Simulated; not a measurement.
NiCl$_{2}$: band masses and rigid-band transport (computed with an electronic-structure code)

Space group R-3m (No. 166), 3 atoms in the cell of the first input below: a = 3.501 Å, b = 3.501 Å, c = 6.206 Å, α = 106.39°, β = 106.39°, γ = 60.00°.

The structure is a measured one, not always of the ambient phase, with its volume kept and shape and atoms relaxed (pressure 1.4 GPa with this functional, without spin–orbit coupling). Functional: PBE+U (Ni 5.2 eV).

Spin–orbit coupling is left out. Kohn–Sham gap between the band edges found on a fine mesh: 2.73 eV. The bands are those of the ferromagnetic state at 0 K, though the crystal may be paramagnetic at the temperatures below. The two spin channels have gaps of 3.11 and 5.19 eV, so dilute carriers at an edge can fill one spin alone; the splitting of the conduction band averages out in a paramagnet.

Levels at points 0.012 Å⁻¹ about the band edges give the masses:

```yaml
crystal:
  lattice:
    - [3.032080074, -1.7506030281, 0.0022943518]
    - [3.032080074, 1.7506030281, 0.0022943518]
    - [-2.0265113369, 0.0, 5.8662010092]
  atoms:
    - { symbol: Ni, position: [0.0, 0.0, 0.0], spin: 1.82 }
    - { symbol: Cl, position: [0.2574460632, 0.2574460632, 0.7724433775] }
    - { symbol: Cl, position: [0.7425539368, 0.7425539368, 0.2275566225] }
basis:
  ecutwfc: 420
  ecutrho_ratio: 4
kpoints:
  mp_grid: { grid: [8, 8, 4] }
hamiltonian:
  xc: pbe
  hubbard: { sites: [{ species: Ni, l: d, u_eff: 5.2 }] }
scf:
  occupations: { method: gaussian, width: 0.05 }
  lower_state_search: "off"
output:
  forces: true
  stress: true
  eigenvalues: true
  populations: true
  hubbard: { sites: [{ species: Ni, l: d }] }
  eigenstates:
    kpoints:
      - [0.0, 0.0, -0.5]
      - [0.005790846, 0.005790846, -0.503870352]
      - [-0.005790846, -0.005790846, -0.496129648]
      - [-0.003343406, 0.003343406, -0.5]
      - [0.003343406, -0.003343406, -0.5]
      - [4.382e-06, 4.382e-06, -0.488796381]
      - [-4.382e-06, -4.382e-06, -0.511203619]
      - [0.001730602, 0.006458891, -0.502736752]
      - [-0.001730602, -0.006458891, -0.497263248]
      - [0.004097845, 0.004097845, -0.494814597]
      - [-0.004097845, -0.004097845, -0.505185403]
      - [-0.002361046, 0.002367243, -0.492077845]
      - [0.002361046, -0.002367243, -0.507922155]
      - [0.001415561, 0.005276193, -0.495766136]
      - [-0.001415561, -0.005276193, -0.504233864]
      - [0.225881519, 0.225875397, -0.486217222]
      - [0.231672365, 0.231666244, -0.490087574]
      - [0.220090672, 0.220084551, -0.482346871]
      - [0.222538113, 0.229218803, -0.486217222]
      - [0.229224924, 0.222531992, -0.486217222]
      - [0.225885901, 0.225879779, -0.475013604]
      - [0.225877137, 0.225871015, -0.497420841]
      - [0.227612121, 0.232334289, -0.488953974]
      - [0.224150917, 0.219416506, -0.483480471]
      - [0.229979364, 0.229973242, -0.481031819]
      - [0.221783673, 0.221777552, -0.491402625]
      - [0.223520472, 0.22824264, -0.478295068]
      - [0.228242565, 0.223508154, -0.494139377]
      - [0.227297079, 0.23115159, -0.481983359]
      - [0.224465958, 0.220599205, -0.490451086]
    de_dk: true
    e_range: [-1.969058848825, 1.970161814269]
magnetization:
  spin_polarized: true
checkpoint:
  read: start.run
  write: ck
  compress: false
  write_wavefunctions: false
  write_every: 100000
```

```bash
dft run input.yaml --threads 4 --pin off --max-ram 9216MiB --backend cpu --events-out ev --progress --plain --runs-dir out
```

start.run is the saved state of an earlier run of the same cell.

Time: 3.1 s on 4 threads of Intel(R) Xeon(R) Platinum 8375C CPU @ 2.90GHz (Ice Lake) (shared host), peak memory 0.6 GiB.

Edges at k = (0.000, 0.000, -0.500) and (0.226, 0.226, -0.486); masses in electron masses along fixed Cartesian directions (which need not be the axes of a valley), negative for hole-like bands, for at most the three nearest levels of the same spin at these k-points, within 0.3 eV:

| edge | band | from the edge (meV) | degeneracy | x | y | z | 111 |
| --- | --- | --- | --- | --- | --- | --- | --- |
| conduction | 1 | 0 | 1 | 1.361 | 1.728 | 2.964 | 1.784 |

These curvatures agree with the slopes at the same points. They hold at the edge alone, and further out the bands need not be parabolic.

Masses are left out for the valence bands: curvatures from levels and from slopes, or those of degenerate partners, don't bear each other out.

The states of the whole zone with their velocity products:

```yaml
crystal:
  lattice:
    - [3.032080074, -1.7506030281, 0.0022943518]
    - [3.032080074, 1.7506030281, 0.0022943518]
    - [-2.0265113369, 0.0, 5.8662010092]
  atoms:
    - { symbol: Ni, position: [0.0, 0.0, 0.0], spin: 1.82 }
    - { symbol: Cl, position: [0.2574460632, 0.2574460632, 0.7724433775] }
    - { symbol: Cl, position: [0.7425539368, 0.7425539368, 0.2275566225] }
basis:
  ecutwfc: 420
  ecutrho_ratio: 4
kpoints:
  mp_grid: { grid: [8, 8, 4] }
hamiltonian:
  xc: pbe
  hubbard: { sites: [{ species: Ni, l: d, u_eff: 5.2 }] }
scf:
  occupations: { method: gaussian, width: 0.05 }
  lower_state_search: "off"
output:
  forces: true
  stress: true
  eigenvalues: true
  populations: true
  hubbard: { sites: [{ species: Ni, l: d }] }
  states_by_energy: { minimum_broadening: 0.05 }
magnetization:
  spin_polarized: true
checkpoint:
  read: start.run
  write: ck
  compress: false
  write_wavefunctions: false
  write_every: 100000
```

```bash
dft run input.yaml --threads 4 --pin off --max-ram 9216MiB --backend cpu --events-out ev --progress --plain --runs-dir out
```

start.run is the saved state of an earlier run of the same cell.

Time: 8.3 min on 4 threads of Intel(R) Xeon(R) Platinum 8375C CPU @ 2.90GHz (Ice Lake), on a shared host, peak memory 1.5 GiB.

From that table, at a constant relaxation time τ with Fermi–Dirac weights and rigid bands:

```json
{"T (K)": "600", "doping (cm⁻³)": "n 1e19", "μ − E_F (eV)": "1.097", "σ_xx/τ (10²⁰/Ω m s)": "0.000796", "S_xx (μV/K)": "-620", "Lorenz (10⁻⁸ V²/K²)": "0.92", "ħω_p,xx (eV)": "0.062"}
{"T (K)": "600", "doping (cm⁻³)": "p 1e19", "μ − E_F (eV)": "-1.138", "σ_xx/τ (10²⁰/Ω m s)": "0.00139", "S_xx (μV/K)": "620", "Lorenz (10⁻⁸ V²/K²)": "1.49", "ħω_p,xx (eV)": "0.083"}
{"T (K)": "600", "doping (cm⁻³)": "n 1e20", "μ − E_F (eV)": "1.217", "σ_xx/τ (10²⁰/Ω m s)": "0.00791", "S_xx (μV/K)": "-422", "Lorenz (10⁻⁸ V²/K²)": "0.93", "ħω_p,xx (eV)": "0.197"}
{"T (K)": "600", "doping (cm⁻³)": "p 1e20", "μ − E_F (eV)": "-1.258", "σ_xx/τ (10²⁰/Ω m s)": "0.0139", "S_xx (μV/K)": "423", "Lorenz (10⁻⁸ V²/K²)": "1.49", "ħω_p,xx (eV)": "0.261"}
{"T (K)": "600", "doping (cm⁻³)": "n 1e21", "μ − E_F (eV)": "1.343", "σ_xx/τ (10²⁰/Ω m s)": "0.0739", "S_xx (μV/K)": "-225", "Lorenz (10⁻⁸ V²/K²)": "0.95", "ħω_p,xx (eV)": "0.601"}
{"T (K)": "600", "doping (cm⁻³)": "p 1e21", "μ − E_F (eV)": "-1.390", "σ_xx/τ (10²⁰/Ω m s)": "0.138", "S_xx (μV/K)": "229", "Lorenz (10⁻⁸ V²/K²)": "1.45", "ħω_p,xx (eV)": "0.822"}
{"T (K)": "900", "doping (cm⁻³)": "n 1e19", "μ − E_F (eV)": "0.911", "σ_xx/τ (10²⁰/Ω m s)": "0.000574", "S_xx (μV/K)": "-649", "Lorenz (10⁻⁸ V²/K²)": "0.59", "ħω_p,xx (eV)": "0.053"}
{"T (K)": "900", "doping (cm⁻³)": "p 1e19", "μ − E_F (eV)": "-0.966", "σ_xx/τ (10²⁰/Ω m s)": "0.00127", "S_xx (μV/K)": "656", "Lorenz (10⁻⁸ V²/K²)": "1.18", "ħω_p,xx (eV)": "0.079"}
{"T (K)": "900", "doping (cm⁻³)": "n 1e20", "μ − E_F (eV)": "1.090", "σ_xx/τ (10²⁰/Ω m s)": "0.00571", "S_xx (μV/K)": "-450", "Lorenz (10⁻⁸ V²/K²)": "0.59", "ħω_p,xx (eV)": "0.167"}
{"T (K)": "900", "doping (cm⁻³)": "p 1e20", "μ − E_F (eV)": "-1.145", "σ_xx/τ (10²⁰/Ω m s)": "0.0127", "S_xx (μV/K)": "457", "Lorenz (10⁻⁸ V²/K²)": "1.18", "ħω_p,xx (eV)": "0.249"}
{"T (K)": "900", "doping (cm⁻³)": "n 1e21", "μ − E_F (eV)": "1.275", "σ_xx/τ (10²⁰/Ω m s)": "0.0542", "S_xx (μV/K)": "-252", "Lorenz (10⁻⁸ V²/K²)": "0.60", "ħω_p,xx (eV)": "0.515"}
{"T (K)": "900", "doping (cm⁻³)": "p 1e21", "μ − E_F (eV)": "-1.334", "σ_xx/τ (10²⁰/Ω m s)": "0.124", "S_xx (μV/K)": "260", "Lorenz (10⁻⁸ V²/K²)": "1.19", "ħω_p,xx (eV)": "0.780"}
```

Question: Which of the dopings listed at 600 K has the largest power factor S²σ/τ along x?

Answer: n 1e19: 0.31, p 1e19: 0.54, n 1e20: 1.4, p 1e20: 2.5, n 1e21: 3.8, p 1e21: 7.2 (10¹¹ W/m K² s), so p 1e21 cm⁻³, if τ is the same for all. Along z the largest is 4.4, for p 1e21 cm⁻³, as the crystal conducts unlike along its axes. The comparison of n with p holds for the ordered state alone: spin-split edges offer fewer states, which lowers S at a given doping.

Caveats: crystals with gaps this wide can seldom be doped to such densities with both signs of carrier, so the rows show what the bands would give; melting, decomposition and changes of phase at these temperatures weren't checked; no scattering is computed, and the gap isn't corrected; state of the open shells carried from another run.

The overall gap is smaller than that of either spin channel, so the valence and conduction edges carry opposite spin. This fits octahedral d⁸ Ni²⁺, whose lowest empty states are minority-spin e_g orbitals, above a valence band probably rich in Cl 3p. The e_g band should be narrow, which would explain the electron transport: at fixed density, σ/τ and the Lorenz number both fall on heating, as carriers spread into flatter parts of the band and its finite width limits their energy range. Holes show the same tendency, but their σ/τ drops far less. Since |S| is nearly equal for the two signs at each density, the larger p-type power factor comes from σ/τ, not from the thermopower. It still rises at the highest density for both signs, so no optimum is located. The heavier electron mass along z reflects weak hopping between the layers. In NiCl₂ ferromagnetic layers are known to stack antiferromagnetically, which would probably hinder this hopping further for carriers of one spin.
